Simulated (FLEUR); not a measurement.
A run of FLEUR MaX-R8.1 (later development tree) is set up as follows.

The input inp.xml:

```xml
<?xml version="1.0" encoding="UTF-8" standalone="no"?>
<fleurInput fleurInputVersion="0.39">
   <comment>
      NbB2                                                                                                
   </comment>
   <calculationSetup>
      <cutoffs Kmax="4.77" Gmax="14.8" GmaxXC="14.8" numbands="0"/>
      <scfLoop itmax="60" minDistance="0.00001" maxIterBroyd="15" imix="Anderson" alpha="0.05" precondParam="0.0" spinf="2.0" sdNocoIR="T"/>
      <coreElectrons ctail="T" frcor="F" kcrel="0" coretail_lmax="0"/>
      <xcFunctional name="PBEs" relativisticCorrections="F"/>
      <magnetism jspins="1"/>
      <soc l_soc="F" theta="0.0" phi="0.0" spav="F"/>
      <expertModes spex="0" secvar="F"/>
      <geometryOptimization l_f="T" forcealpha="1.0" forcemix="BFGS" epsdisp="0.0005" epsforce="0.0002"/>
      <ldaU l_linMix="F" mixParam="0.05" spinf="1.0"/>
   </calculationSetup>
   <cell>
      <bzIntegration valenceElectrons="19.0" mode="hist" fermiSmearingEnergy="0.00183747">
         <kPointListSelection listName="default-1"/>
         <!-- k-points included here -->
         <xi:include xmlns:xi="http://www.w3.org/2001/XInclude" href="kpts.xml"> </xi:include>
      </bzIntegration>
      <!-- symmetry operations included here -->
      <xi:include xmlns:xi="http://www.w3.org/2001/XInclude" href="sym.xml"> </xi:include>
      <bulkLattice scale="1.0">
         <bravaisMatrix>
            <row-1>    5.8316948205155992     0.0000000000000000     0.0000000000000000</row-1>
            <row-2>   -2.9158474102577996     5.0503958617247457     0.0000000000000000</row-2>
            <row-3>    0.0000000000000000     0.0000000000000000     6.2474345679275993</row-3>
         </bravaisMatrix>
      </bulkLattice>
   </cell>
   <atomSpecies>
      <species name="Niobium (Nb)" element="Nb" atomicNumber="41">
         <mtSphere radius="2.61" gridPoints="879" logIncrement="0.015"/>
         <atomicCutoffs lmax="10" lnonsphr="10"/>
         <electronConfig flipSpins="F">
            <coreConfig>(1s1/2) (2s1/2) (2p1/2) (2p3/2) (3s1/2) (3p1/2) (3p3/2) (3d3/2) (3d5/2)</coreConfig>
            <valenceConfig>(4s1/2) (4p1/2) (4p3/2) (5s1/2) (4d3/2) (4d5/2)</valenceConfig>
            <stateOccupation state="(5s1/2)" spinUp="0.500000" spinDown="0.500000"/>
            <stateOccupation state="(4d3/2)" spinUp="0.800000" spinDown="0.800000"/>
            <stateOccupation state="(4d5/2)" spinUp="1.200000" spinDown="1.200000"/>
         </electronConfig>
         <energyParameters s="5" p="5" d="4" f="4"/>
         <lo type="SCLO" l="0" n="4" eDeriv="0"/>
         <lo type="SCLO" l="1" n="4" eDeriv="0"/>
         <lo type="SCLO" l="1" n="4" eDeriv="1"/>
         <lo type="SCLO" l="2" n="4" eDeriv="2"/>
         <lo type="SCLO" l="3" n="4" eDeriv="2"/>
      </species>
      <species name="Boron (B)" element="B" atomicNumber="5">
         <mtSphere radius="1.51" gridPoints="499" logIncrement="0.02"/>
         <atomicCutoffs lmax="8" lnonsphr="8"/>
         <electronConfig flipSpins="F">
            <coreConfig>(1s1/2)</coreConfig>
            <valenceConfig>(2s1/2) (2p1/2) (2p3/2)</valenceConfig>
            <stateOccupation state="(2p1/2)" spinUp="0.166667" spinDown="0.166667"/>
            <stateOccupation state="(2p3/2)" spinUp="0.333333" spinDown="0.333333"/>
         </electronConfig>
         <energyParameters s="2" p="2" d="3" f="4"/>
         <lo type="SCLO" l="0" n="2" eDeriv="2"/>
         <lo type="SCLO" l="1" n="2" eDeriv="2"/>
         <lo type="SCLO" l="2" n="3" eDeriv="2"/>
      </species>
   </atomSpecies>
   <atomGroups>
      <atomGroup species="Niobium (Nb)">
         <relPos label="                   1">-.0018930000 -.0058310000 .0104350000</relPos>
         <force calculate="T" relaxXYZ="TTT"/>
      </atomGroup>
      <atomGroup species="Boron (B)">
         <relPos label="                   2">-.3396420000 .3300920000 .4948110000</relPos>
         <force calculate="T" relaxXYZ="TTT"/>
      </atomGroup>
      <atomGroup species="Boron (B)">
         <relPos label="                   3">.3403960000 -.3444740000 -.4819450000</relPos>
         <force calculate="T" relaxXYZ="TTT"/>
      </atomGroup>
   </atomGroups>
   <output dos="F" band="F" slice="F">
      <checks vchk="F" cdinf="F"/>
      <bandDOS minEnergy="-.5*Htr" maxEnergy="0.5*Htr" sigma="0.015" storeEVData="T"/>
      <vacuumDOS vacdos="F" integ="F" star="F" nstars="0" locx1="0.0" locy1="0.0" locx2="0.0" locy2="0.0" nstm="0" tworkf="0.0"/>
      <unfoldingBand unfoldBand="F" supercellX="1" supercellY="1" supercellZ="1"/>
      <plotting iplot="0" polar="F">
         <plot TwoD="T" vec1="  1.0  0.0  0.0" vec2="  0.0  1.0  0.0" vec3="  0.0  0.0  1.0" zero="  0.0  0.0  0.0" file="plot"/>
      </plotting>
      <chargeDensitySlicing numkpt="0" minEigenval="0.0" maxEigenval="0.0" nnne="0" pallst="F"/>
      <specialOutput eonly="F"/>
      <moessbauerParams electricFieldGradient="T" isomerShift="T" coreHyperfine="T" valenceHyperfine="T"/>
      <magneticCircularDichroism mcd="F" energyLo="-10.0" energyUp="0.0"/>
   </output>
  <!-- We include the file relax.xml here to enable relaxations (see documentation) -->
  <xi:include xmlns:xi="http://www.w3.org/2001/XInclude" href="relax.xml"> <xi:fallback/> </xi:include>
</fleurInput>
```

crystal.txt

```
NbB2
&input cartesian=F /
3.0860000000  0.0000000000  0.0000000000
-1.5430000000  2.6725543961  0.0000000000
0.0000000000  0.0000000000  3.3060000000
1.8897261246
1.0 1.0 1.0

3
41 -0.0018930000  -0.0058310000  0.0104350000
5 0.6603580000  0.3300920000  0.4948110000
5 0.3403960000  0.6555260000  0.5180550000

&kpt div1=10 div2=10 div3=8 gamma=T /
```

Potentials or basis: all-electron, FLAPW.

The run is started by

```console
$ inpgen -f crystal.txt -profile fastHighL
$ # inp.xml edited to the form shown
$ mpirun -n 4 fleur_MPI -pe_per_kpt 1
```

Question: Predict the largest force.

Answer: 0.932 eV/Å.

Question: Predict the band gap on the k mesh.

Answer: None (metal or under the smearing width).

Core levels (eV from the Fermi level):
| atom | levels |
| --- | --- |
| 1 Nb | 1s1/2 -18784.9, 2s1/2 -2624.9, 2p1/2 -2409.1, 2p3/2 -2313.4, 3s1/2 -435.4, 3p1/2 -354.2, 3p3/2 -338.7, 3d3/2 -195.1, 3d5/2 -192.2 |
| 2 B | 1s1/2 -173.0 |
| 3 B | 1s1/2 -173.0 |

Run time: a run of the PBEsol single point behind this (3 atoms in its input) needed 5.1 min of wall time on 4 MPI ranks of AMD EPYC 9R45 (Zen 5). Launch command: `inpgen -f crystal.txt -profile fastHighL; mpirun -n 4 fleur_MPI -pe_per_kpt 1`. The host was shared, so the time is rough.
